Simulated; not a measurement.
A 3-atom cell of BaO₂ (I4/mmm) from a materials database was relaxed with 5 functionals, cell and atoms free, the symmetry of the start kept (meshes: PBE 8×8×8, r2SCAN 8×8×8, PBEsol 8×8×8, LDA 8×8×8, HSE06 6×6×6). Calculated for a static, non-magnetic cell.

The PBE result:
```yaml
crystal:
  lattice:
    - [-1.91761, 1.91761, 3.46223]
    - [1.91761, -1.91761, 3.46223]
    - [1.91761, 1.91761, -3.46223]
  atoms:
    - { symbol: Ba, position: [0.00000, 0.00000, 0.00000] }
    - { symbol: O, position: [0.39228, 0.39228, 0.00000] }
    - { symbol: O, position: [0.60772, 0.60772, 0.00000] }
```

Space group I4/mmm (No. 139), tetragonal; conventional cell a = 3.835 Å, c = 6.924 Å, 16.98 Å³ an atom. Ba has 10 O at 2.72–2.81 Å; O has 1 O at 1.49 Å and 5 Ba at 2.72–2.81 Å.

**Question.** What lattice does PBEsol give?

**Answer.** a = 3.774 Å, c = 6.755 Å; the volume differs by -5.6 % from PBE's. Around Ba lie 10 O at 2.64–2.77 Å; around O lie 1 O at 1.47 Å and 5 Ba at 2.64–2.77 Å.

**Question.** What lattice does HSE06 give?

**Answer.** a = 3.804 Å, c = 6.863 Å; the volume differs by -2.5 % from PBE's. Ba is surrounded by 10 O at 2.70–2.79 Å; O is surrounded by 1 O at 1.46 Å and 5 Ba at 2.70–2.79 Å.

**Question.** Held at the r2SCAN cell, what mean stress do LDA and PBE find, and does its sign point to their own minimum?

**Answer.** Yes. LDA -6.07 GPa, and its relaxed volume is -7.0 % from r2SCAN's; PBE +1.85 GPa, and its relaxed volume is +2.3 % from r2SCAN's. Compression counts positive, so a positive stress asks for a larger cell.

Wall-clock times with 3 atoms in the input: LDA single point, 4.7 s; PBE band structure, 6 s; PBE relaxation, 18 s; LDA relaxation, 19 s; PBEsol relaxation, 21 s; r2SCAN relaxation, 39 s; HSE06 relaxation, 6.3 min. They ran on 2 threads of Arm Neoverse N1. Launch command: `dft run input.yaml --threads 2 --pin off --max-ram 2211MiB --backend cpu --events-out ev --progress --plain --runs-dir out`. Each time covers all that its run computed. The hosts were shared, and the program was a development build.
